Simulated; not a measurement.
# CaF2 (P4/mmm): a series of runs, part 2 of 2

The steps go on from the part before.

**3. Band structure, PBEsol0**

File input:

```
crystal:
  lattice:
    - [3.749573, 0.0, 0.0]
    - [0.0, 3.749573, 0.0]
    - [0.0, 0.0, 3.022894]
  atoms:
    - { symbol: Ca, position: [0.0, 0.0, 0.5] }
    - { symbol: F, position: [0.5, 0.0, 0.0] }
    - { symbol: F, position: [0.0, 0.5, 0.0] }
hamiltonian:
  xc: { exchange: pbesol, correlation: pbesol, exx: { coeff: 0.25 } }
  pseudopotentials: { kind: paw }
kpoints:
  mp_grid: { grid: [4, 4, 5] }
  band_path:
    path:
      - [[0.0, 0.0, 0.0], [0.0, 0.5, 0.0], [0.5, 0.5, 0.0], [0.0, 0.0, 0.0], [0.0, 0.0, 0.5], [0.0, 0.5, 0.5], [0.5, 0.5, 0.5], [0.0, 0.0, 0.5]]
      - [[0.0, 0.5, 0.0], [0.0, 0.5, 0.5]]
      - [[0.5, 0.5, 0.0], [0.5, 0.5, 0.5]]
    npoints: 4
scf:
  occupations: { method: fermi_dirac, width: 0.05 }
  n_extra_bands: 7
output:
  forces: true
  stress: true
  eigenvalues: true
  fatbands: false
```

Potentials or basis: built-in PAW.

The log of the run:

```text
Warning: output.stress: scf.convergence.dr2_threshold = 1e-7 eV (the SCF's general default) is looser than the 3e-10 eV advised for a printed stress (1e-10 eV for each atom of the cell: 3). What an SCF threshold leaves in a stress goes as its square root, and in the free energy as the threshold itself, and one threshold admits the most on a small cell: of the crystals measured, under no hybrid functional and no lock of the moments, on runs that ended without the residual-converged pass, on stresses that held no estimate of that error, the worst erred by over 100 MPa in a component at 1e-7 eV an atom and by under 5 at 1e-10. Set scf.convergence.dr2_threshold to 3e-10 eV or tighter. The threshold is an SCF's pass mark: one that does not reach it within its budget of iterations ends unconverged, or closes short of it on a stop that the run arms, and scf.convergence.dr2_threshold's page says what that costs each kind of run
Warning: output.stress: scf.exx.energy_threshold = 1e-6 eV is looser than the 3e-8 eV advised for a stress under a hybrid functional (1e-8 eV for each atom of the cell: 3). Every SCF of the exchange loop can meet its threshold on dr2 while the loop round them stops early: no threshold on dr2 bounds what that leaves in the stress. Set scf.exx.energy_threshold to 3e-8 eV or tighter. The threshold is the loop's pass mark: a loop that does not reach it within its budget of cycles ends unconverged, and scf.exx.energy_threshold's page has the law
scf.n_extra_bands = 7 over 12 filled bands (N_el = 24.0): the run solves 19 bands
GPUs: using 1 of 1 available (devices: 1).
Engine: dft, x86_64-unknown-linux-gnu
Pseudopotentials: kind: paw
Pseudopotential: Ca, paw, valence charge 10, recommended cutoff 420 eV (normal), Ca.paw
Pseudopotential: F, paw, valence charge 7, recommended cutoff 420 eV (normal), F.paw
Functional definition: unnamed
  parameter a_1 = 0.25
  exchange = (1 - a_1)*pbe_x(mu = 0.12345679012345678) + a_1*exact_x
  correlation = pbe_c(beta = 0.046)
device memory: the entry about to start is reckoned to put 0.5 GiB on a device that reports 45.8 GiB free (of which the cap on the GPU budget leaves the run 18.0 GiB)
GPU FFT provider: cuFFT
GPU libraries: cuBLAS 13.8.2, cuFFT 12.4.0, cuSOLVER 12.3.4
Crystal: 3 atoms, lattice volume = 42.500 Å³
Basis set: ecut = 420 eV, 819 PW (Γ), exchange–correlation on 54×54×48 points (8 copies of the dense FFT grid, shifted against one another)
Bands: 19, of which v1, the nominal top of the filled ones, is band 12 counted from 1 (11 counted from 0)
Symmetry: 16 space group operations
Space group: P4/mmm (ITA 123), of the structure as read, at distance tolerance 3.5e-5 Å
k-points: 18 of 80
Non-local potential: Ca, projectors of the file, l = 0: 3, l = 1: 2, l = 2: 2
Non-local potential: F, projectors of the file, l = 0: 2, l = 1: 2, l = 2: 1
PAW form: soft (Blöchl's): semilocal exchange-correlation on the pseudo side does not see the compensation charge
PAW frozen core: Ca, regenerated for the run's functional, and the local potential with it (the file was generated under x = pbe(κ = 0.804, μ = 0.2195149727645171), c = pbe(β = 0.06672455060314922))
PAW frozen core: F, regenerated for the run's functional, and the local potential with it (the file was generated under x = pbe(κ = 0.804, μ = 0.2195149727645171), c = pbe(β = 0.06672455060314922))
PAW one-centre angular grid: Ca, 110 points (default); XC on 64 Gauss nodes
PAW one-centre angular grid: F, 110 points (default); XC on 64 Gauss nodes
Initial density: superposition of atomic densities (neutral atoms: chi_scale 0, normalization atom), corrected by the library's trained network
[... 47 lines left out ...]
Stability not checked: this state was not tested for a lower state beside it, because the functional holds exact exchange (a hybrid, or Hartree-Fock), whose exchange loop this test does not read (fock_operator; see scf.lower_state_search)
Free energy (F): -3412.472161 eV
Frozen-core exchange: fock
Harris-Foulkes:  -3412.472161 eV  (|F-HF|=2.23e-9)
Internal energy: -3412.472161 eV  (E = F + TS)
E sigma→0 (E₀):  -3412.472161 eV
Fermi energy:    5.632412 eV
--- Per-component energies (eV) ---
  E_band       = -264.202988
  E_kinetic    = 694.543600
  E_local      = -1855.474754  (includes V_loc(G=0)·N_el)
  E_nonlocal   = 209.248728
  E_hartree    = 663.178298
  E_xc         = -227.465587
  E_vxc        = -289.335532  (∫ρ·V_xc dr)
  E_exx        = -92.103044  (= α·E_x^exact, valence–valence)
  E_paw        = -1211.928154  (= ΣΔE_a)
  E_vpaw       = -165.339158  (= ΣTr[D̂ρ^β])
  E_aug_tail   = 0.004065  (compensation charges beyond the density's cutoff)
  E_ewald      = -1592.422510
  E_core_change = -0.052802  (= ΣΔE_core)
  E_smearing   = -0.000000  (= −TS)
  E_closure    = -0.000000  (closes the sum)
  Σ components = -3412.472161   (vs F -3412.472161, Δ=0.00e0)
--- Forces (eV/Å), atoms counted from 1 ---
  atom   1  Ca     0.00000000     0.00000000     0.00000000
  atom   2  F     -0.00000000    -0.00000000    -0.00000000
  atom   3  F      0.00000000     0.00000000     0.00000000
  max |Σ_I F_I| component: 2.86e-29 eV/Å
--- Stress (GPa, compression-positive) ---
       -4.828183       0.000000       0.000000
        0.000000      -4.828183       0.000000
        0.000000       0.000000      -5.311787
  P = ⅓ Tr σ = -4.9894 GPa (-49.894 kbar)
--- Band table (eV; the first three rows and the last of 18) ---
  k-point 0: bands = ["-37.9068", "-20.5021", "-19.8294", "-17.4448", "-17.4448", "-17.1679", "-0.8861", "-0.8861", "0.1060", "0.5075", "0.9464", "0.9464", "9.6924", "10.8227", "12.4722", "13.2848", "14.1308", "14.1308", "19.9096"]
  k-point 1: bands = ["-37.8653", "-20.6873", "-19.7776", "-17.3900", "-17.3900", "-17.1385", "-1.1000", "-1.1000", "-0.6169", "-0.0634", "0.9437", "0.9437", "10.8354", "12.1110", "13.2320", "13.4906", "14.3767", "14.3767", "20.1719"]
  k-point 2: bands = ["-37.7970", "-20.9910", "-19.6921", "-17.2994", "-17.2994", "-17.0713", "-1.6009", "-1.4621", "-1.4621", "-0.8716", "0.9727", "0.9727", "12.8970", "13.8573", "14.3366", "14.8031", "14.8031", "15.2819", "19.2359"]
  k-point 17: bands = ["-37.7762", "-20.1365", "-20.1365", "-17.9506", "-17.3715", "-17.3715", "-1.2667", "-1.0814", "-0.5689", "-0.5689", "0.7616", "1.5176", "11.1604", "12.8717", "12.8717", "14.2602", "14.8287", "19.4313", "19.6510"]
```

bands.tsv:

```text
# k_distance	band_0	band_1	band_2	band_3	band_4	band_5	band_6	band_7	band_8	band_9	band_10	band_11	band_12	band_13	band_14	band_15	band_16	band_17	band_18
# fermi_ev = 5.632395
# lock_threshold_ev = 1e-6
[... 55 lines left out ...]
8.319388	-43.453433	-26.021284	-26.021284	-23.223849	-22.728208	-22.728208	-7.346664	-6.961532	-5.973885	-5.973885	-4.993060	-4.149778	6.118488	7.804738	8.038122	8.038122	8.999469	12.868775	12.868775
8.579204	-43.414255	-25.803543	-25.803543	-23.538808	-22.966268	-22.966268	-6.954116	-6.746165	-6.173811	-6.173811	-4.886492	-4.119233	5.603594	7.330700	7.330700	8.674253	9.014663	13.618509	13.945306
8.839021	-43.397895	-25.701308	-25.701308	-23.665135	-23.077303	-23.077303	-6.797069	-6.652087	-6.251453	-6.251453	-4.841279	-4.106437	5.385514	7.073513	7.073513	8.540859	9.528408	14.178791	14.573885
```

It took 26 s on 1 × NVIDIA H100 80GB HBM3 with 2 threads of AMD EPYC 7R13 (Zen 3), shared host; peak memory 1.5 GiB.

Results:

```yaml
Free_energy: -3412.4722 eV
Pressure: -5.0 GPa
Band_gap_on_the_k_mesh: 8.17 eV, indirect (least direct gap 8.75 eV)
Band_gap_along_the_path: 8.17 eV, indirect (least direct gap 8.75 eV)
```

Levels at the corners of the path, in eV from the valence-band top:
| point | band 8 | band 9 | band 10 | band 11 | band 12 | band 13 | band 14 | band 15 | band 16 | band 17 |
| --- | --- | --- | --- | --- | --- | --- | --- | --- | --- | --- |
| Γ | -2.41 | -1.42 | -1.02 | -0.58 | -0.58 | 8.17 | 9.30 | 10.95 | 11.76 | 12.60 |
| X | -1.78 | -1.62 | -1.57 | -1.46 | -1.21 | 9.52 | 11.06 | 11.73 | 12.07 | 12.68 |
| M | -3.14 | -1.55 | -1.55 | -1.03 | -0.09 | 10.49 | 10.93 | 13.57 | 13.76 | 13.76 |
| Γ | -2.41 | -1.42 | -1.02 | -0.58 | -0.58 | 8.17 | 9.30 | 10.95 | 11.76 | 12.60 |
| Z | -3.05 | -3.05 | -2.52 | -0.55 | -0.55 | 11.79 | 12.40 | 12.99 | 13.36 | 13.36 |
| R | -2.55 | -2.21 | -1.79 | -1.41 | -1.16 | 11.46 | 11.53 | 12.74 | 13.09 | 13.16 |
| A | -2.55 | -2.15 | -2.15 | -0.73 | 0.00 | 9.49 | 11.18 | 11.18 | 12.65 | 13.63 |
| Z | -3.05 | -3.05 | -2.52 | -0.55 | -0.55 | 11.79 | 12.40 | 12.99 | 13.36 | 13.36 |
| X | -1.78 | -1.62 | -1.57 | -1.46 | -1.21 | 9.52 | 11.06 | 11.73 | 12.07 | 12.68 |
| R | -2.55 | -2.21 | -1.79 | -1.41 | -1.16 | 11.46 | 11.53 | 12.74 | 13.09 | 13.16 |
| M | -3.14 | -1.55 | -1.55 | -1.03 | -0.09 | 10.49 | 10.93 | 13.57 | 13.76 | 13.76 |
| A | -2.55 | -2.15 | -2.15 | -0.73 | 0.00 | 9.49 | 11.18 | 11.18 | 12.65 | 13.63 |

Caveat: the pressure holds a Pulay correction of +0.3 GPa for the finite cutoff; the PAW data sets come from PBE, with cores solved anew for the run's functional, which leaves a small shift of forces and pressure; the thresholds are loose for stress.

**4. Band structure, B3LYP**

input, as its differences from that of step 3:

```diff
@@ -10,3 +10,3 @@
 hamiltonian:
-  xc: { exchange: pbesol, correlation: pbesol, exx: { coeff: 0.25 } }
+  xc: b3lyp
   pseudopotentials: { kind: paw }
```

It took 20 s on 1 × NVIDIA H100 80GB HBM3 with 2 threads of AMD EPYC 7R13 (Zen 3), shared host; peak memory 1.5 GiB.

Results (log left out):

| Quantity | Value |
| --- | --- |
| Free energy | -3450.7591 eV |
| Pressure | -0.8 GPa |
| Band gap on the k mesh | 7.69 eV, indirect (least direct gap 8.26 eV) |
| Band gap along the path | 7.68 eV, indirect (least direct gap 8.26 eV) |

Stress tensor (GPa, compression positive):
```
-0.72  0.00  0.00
 0.00 -0.72  0.00
 0.00  0.00 -0.81
```

Levels at the corners of the path, in eV from the valence-band top:
```tsv
point	band 8	band 9	band 10	band 11	band 12	band 13	band 14	band 15	band 16	band 17
Γ	-2.37	-1.41	-1.02	-0.58	-0.58	7.68	8.94	10.31	11.05	11.89
X	-1.76	-1.59	-1.56	-1.43	-1.20	8.98	10.49	11.02	11.65	11.96
M	-3.08	-1.54	-1.54	-1.05	-0.08	9.91	10.30	12.80	12.99	12.99
Γ	-2.37	-1.41	-1.02	-0.58	-0.58	7.68	8.94	10.31	11.05	11.89
Z	-2.99	-2.99	-2.49	-0.54	-0.54	11.18	11.64	12.26	12.62	12.62
R	-2.51	-2.18	-1.77	-1.38	-1.14	10.76	10.89	12.01	12.34	12.45
A	-2.50	-2.12	-2.12	-0.75	0.00	8.93	10.56	10.56	11.91	12.85
Z	-2.99	-2.99	-2.49	-0.54	-0.54	11.18	11.64	12.26	12.62	12.62
X	-1.76	-1.59	-1.56	-1.43	-1.20	8.98	10.49	11.02	11.65	11.96
R	-2.51	-2.18	-1.77	-1.38	-1.14	10.76	10.89	12.01	12.34	12.45
M	-3.08	-1.54	-1.54	-1.05	-0.08	9.91	10.30	12.80	12.99	12.99
A	-2.50	-2.12	-2.12	-0.75	0.00	8.93	10.56	10.56	11.91	12.85
```

Caveat: the pressure holds a Pulay correction of +0.4 GPa for the finite cutoff; the PAW data sets come from PBE, with cores solved anew for the run's functional, which leaves a small shift of forces and pressure; the thresholds are loose for stress.

**5. Band structure, HSE06**

input, as its differences from that of step 4:

```diff
@@ -10,3 +10,3 @@
 hamiltonian:
-  xc: b3lyp
+  xc: hse06
   pseudopotentials: { kind: paw }
```

It took 26 s on 1 × NVIDIA H100 80GB HBM3 with 2 threads of AMD EPYC 7R13 (Zen 3), shared host; peak memory 1.5 GiB.

Results (log left out):

- Free energy: -3439.6078 eV
- Pressure: -2.1 GPa
- Band gap on the k mesh: 7.48 eV, indirect (least direct gap 8.05 eV)
- Band gap along the path: 7.47 eV, indirect (least direct gap 8.05 eV)

Stress tensor (GPa, compression positive):
```
-1.97  0.00  0.00
 0.00 -1.97  0.00
 0.00  0.00 -2.26
```

Levels at the corners of the path, in eV from the valence-band top:
| point | band 10 | band 11 | band 12 | band 13 | band 14 | band 15 |
| --- | --- | --- | --- | --- | --- | --- |
| Γ | -1.02 | -0.58 | -0.58 | 7.47 | 8.66 | 10.20 |
| X | -1.56 | -1.44 | -1.20 | 8.79 | 10.35 | 10.94 |
| M | -1.54 | -1.02 | -0.09 | 9.74 | 10.17 | 12.76 |
| Γ | -1.02 | -0.58 | -0.58 | 7.47 | 8.66 | 10.20 |
| Z | -2.49 | -0.54 | -0.54 | 11.04 | 11.59 | 12.19 |
| R | -1.77 | -1.39 | -1.15 | 10.68 | 10.77 | 11.94 |
| A | -2.12 | -0.74 | 0.00 | 8.77 | 10.43 | 10.43 |
| Z | -2.49 | -0.54 | -0.54 | 11.04 | 11.59 | 12.19 |
| X | -1.56 | -1.44 | -1.20 | 8.79 | 10.35 | 10.94 |
| R | -1.77 | -1.39 | -1.15 | 10.68 | 10.77 | 11.94 |
| M | -1.54 | -1.02 | -0.09 | 9.74 | 10.17 | 12.76 |
| A | -2.12 | -0.74 | 0.00 | 8.77 | 10.43 | 10.43 |

Caveat: the PAW data sets come from PBE, with cores solved anew for the run's functional, which leaves a small shift of forces and pressure; the thresholds are loose for stress.

**6. The runs side by side**

| level | gap on the mesh (eV) | pressure (GPa) |
| --- | --- | --- |
| PBE0 | 8.27 | -2.2 |
| PBEsol0 | 8.17 | -5.0 |
| B3LYP | 7.69 | -0.8 |
| HSE06 | 7.48 | -2.1 |

Alike in all rows: task band structure; potentials or basis built-in PAW; no spin polarisation; cell as given; k mesh 4 × 4 × 5; cutoff (eV) 420; smearing fermi-dirac 0.05 eV.

On the cell as given the gap runs from 7.47 eV (HSE06) to 8.26 eV (PBE0). The pressure there spans -5.0 GPa (PBEsol0) to -0.8 GPa (B3LYP); a positive pressure means that this level wants a larger cell, a negative one a smaller.

Caveats: the PAW data sets come from PBE, with cores solved anew for the run's functional, which leaves a small shift of forces and pressure; the thresholds are loose for stress.

Total energies depend on the potentials used, so only differences within one code and one set of settings carry meaning.
